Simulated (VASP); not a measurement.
The system is In2Au.

```
Au In
1.0
     0.00000    3.25100    3.25100
     3.25100    0.00000    3.25100
     3.25100    3.25100    0.00000
Au In
1 2
Direct
  0.00000 0.00000 0.00000
  0.75000 0.75000 0.75000
  0.25000 0.25000 0.25000
```

| Property | Result |
| --- | --- |
| Program | VASP 6.6.1 |
| Task | relaxation of cell and atoms |
| Functional | BLYP |
| Potentials or basis | VASP PAW PBE potentials, release 64 (Au, In_d) |
| Cutoff | 600 eV |
| k mesh | 7 × 7 × 7 |
| Occupations | fermi-dirac, width 0.05 eV |
| Spin | no spin polarisation |

At the start: pressure 12.6 GPa; volume 22.91 Å³/atom.

Question: Where does the relaxation end?

Answer: Over 7 steps the energy falls by 156.5 meV/atom and the volume is 27.84 Å³/atom (+21.6 %); space group Fm-3m (No. 225, to 0.05 Å).

Step by step:
```tsv
step	energy change (eV)	largest force (eV/Å)	pressure (GPa)	volume (Å³)
1	0.0000	0.0000	12.59	68.72
2	-0.4433	0.0000	-1.70	88.22
3	-0.4695	0.0000	0.63	83.26
4	-0.4683	0.0000	-0.42	84.53
5	-0.4693	0.0000	-0.21	84.01
6	-0.4696	0.0000	-0.05	83.64
7	-0.4696	0.0000	-0.01	83.53
```

Final structure:
```cif
data_structure
_symmetry_space_group_name_H-M 'P 1'
_symmetry_Int_Tables_number 1
_cell_length_a 4.9067
_cell_length_b 4.9067
_cell_length_c 4.9067
_cell_angle_alpha 60.000
_cell_angle_beta 60.000
_cell_angle_gamma 60.000
_cell_volume 83.53
loop_
_atom_site_label
_atom_site_type_symbol
_atom_site_fract_x
_atom_site_fract_y
_atom_site_fract_z
_atom_site_occupancy
Au1 Au 0.00000 0.00000 0.00000 1
In1 In 0.75000 0.75000 0.75000 1
In2 In 0.25000 0.25000 0.25000 1
```

Caveat: the volume moved by over 15 % at a fixed basis, so the end points are rough; the PAW data sets were made with another functional, which shifts forces and pressure a little; the volume moved by +22 % from the deposited cell, more than functionals usually miss.

The BLYP cell relaxation behind this (3 atoms in its input) needed 7 min on one MPI rank of Intel Xeon Platinum 8488C (Sapphire Rapids). Command: `mpirun -np 1 vasp_std > vasp.out`. The host was shared, so the time is rough.
